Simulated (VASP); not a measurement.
LaGe3Rh:

```
La Rh Ge
1.0
    -2.21609    2.21609    5.05065
     2.21609   -2.21609    5.05065
     2.21609    2.21609   -5.05065
La Rh Ge
1 1 3
Direct
  0.57868 0.57868 0.00000
  0.23888 0.23888 0.00000
  0.00038 0.00038 0.00000
  0.84193 0.34193 0.50000
  0.34193 0.84193 0.50000
```

The cell is a database's computed one.

```yaml
Program: VASP 6.6.1
Task: relaxation of cell and atoms
Functional: PW91
Potentials_or_basis: VASP PAW PBE potentials, release 64 (La, Rh_pv, Ge_d)
Cutoff: 600 eV
k_mesh: 7 × 7 × 7
Occupations: fermi-dirac, width 0.05 eV
Spin: no spin polarisation
```

At the start: pressure 2.3 GPa; volume 19.84 Å³/atom.

Task: How do energy, volume and symmetry change on relaxing?

Result: Over 7 steps the energy falls by 3.2 meV/atom and the volume is 20.28 Å³/atom (+2.2 %); space group I4mm (No. 107, to 0.05 Å).

Step by step:
| step | energy change (eV) | largest force (eV/Å) | pressure (GPa) | volume (Å³) |
| --- | --- | --- | --- | --- |
| 1 | 0.0000 | 0.1114 | 2.34 | 99.22 |
| 2 | -0.0028 | 0.0941 | -1.99 | 103.44 |
| 3 | -0.0159 | 0.0207 | -0.04 | 101.40 |
| 4 | -0.0159 | 0.0188 | 0.01 | 101.35 |
| 5 | -0.0160 | 0.0142 | 0.04 | 101.36 |
| 6 | -0.0160 | 0.0229 | 0.03 | 101.36 |
| 7 | -0.0160 | 0.0076 | 0.01 | 101.41 |

Final structure:
```
La Rh Ge
1.0
    -2.23453    2.23453    5.07752
     2.23453   -2.23453    5.07752
     2.23453    2.23453   -5.07752
La Rh Ge
1 1 3
Direct
  0.57891 0.57891 0.00000
  0.23870 0.23870 0.00000
  0.00038 0.00038 0.00000
  0.84190 0.34190 0.50000
  0.34190 0.84190 0.50000
```

Caveat: the PAW data sets were made with another functional, which shifts forces and pressure a little.

Cost: the PW91 cell relaxation behind this (5 atoms in its input) took 13 min on one MPI rank of Intel Xeon 6975P-C (Granite Rapids). Launch command: `mpirun -np 1 vasp_std > vasp.out`. The host was shared with other jobs, which can slow a run.
